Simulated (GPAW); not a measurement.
Runs of GPAW 26.7.0 on NaBi. Symmetry: P4/mmm, No. 123, tetragonal system. Conventional cell: a = 3.405 Å, b = 3.405 Å, c = 4.867 Å, α = 90.00°, β = 90.00°, γ = 90.00°. Bi (site symmetry 4/mmm) has 4 Bi at 3.41 Å and 8 Na at 3.42 Å as nearest neighbours. Na (site symmetry 4/mmm) has 4 Na at 3.41 Å and 8 Bi at 3.42 Å as nearest neighbours. The cell is a database's computed one.

```tsv
task	level	potentials or basis	spin	cell	optimizer	fmax	max steps	eigensolver	band path	gap on the mesh (eV)	pressure (GPa)
relaxation of cell and atoms	AM05	PAW data sets generated in the run's folder for this functional, pw	off	relaxed	BFGS	0.02 eV/Å	100	-	-	none	0.0
band structure	BLYP	PAW data sets generated in the run's folder for this functional, pw	SOC, no magnetisation	as given	-	-	-	davidson	GXMGZRAZ,XR,MA	-	2.6
band structure	MS2	GPAW PAW data sets (gpaw-data 1.2.1), pw	SOC, no magnetisation	as given	-	-	-	-	GXMGZRAZ,XR,MA	-	(a)
band structure	PW91	PAW data sets generated in the run's folder for this functional, pw	SOC, no magnetisation	as given	-	-	-	-	GXMGZRAZ,XR,MA	-	0.9
relaxation of cell and atoms	PBEsol+D3(BJ)	PAW data sets generated in the run's folder for this functional, pw	off	relaxed to 2 GPa	LBFGS	0.02 eV/Å	100	-	-	none	2.1
```

Alike in all rows: k mesh 6 × 6 × 4; cutoff (eV) 800; smearing fermi-dirac 0.05 eV.

Question: Estimate the missing entries.

Answer: (a) -0.6.

Caveats: spin-orbit coupling was added after a scalar SCF, so levels and gaps hold it while energy, forces, pressure and moments don't (some runs); this program's spin-orbit splittings come out too wide for heavy elements (some runs); the real-space grid changes only in steps as the cell moves (some runs); spin-orbit coupling is left out, which moves the levels of the heavy elements (some runs); the PAW data sets were made with another functional, which shifts forces and pressure a little (some runs); pairwise dispersion overbinds metals, which lowers pressure and volume (some runs).

A k mesh can miss the band edges, and rows without SOC leave out spin-orbit coupling on Bi.

A gap of «none» marks a metal or a gap under the smearing width.

Runs at the PBE level aren't shown here.

Wall-clock times with 2 atoms in the input: PW91 band structure, 61 s; BLYP band structure, 84 s; PBEsol+D3(BJ) cell relaxation, 2.4 min; AM05 cell relaxation, 3.3 min; MS2 band structure, 3.9 min. They ran on one thread of various Arm Neoverse and Intel Xeon processors. Each time covers all that its run computed. The hosts were shared with other jobs.
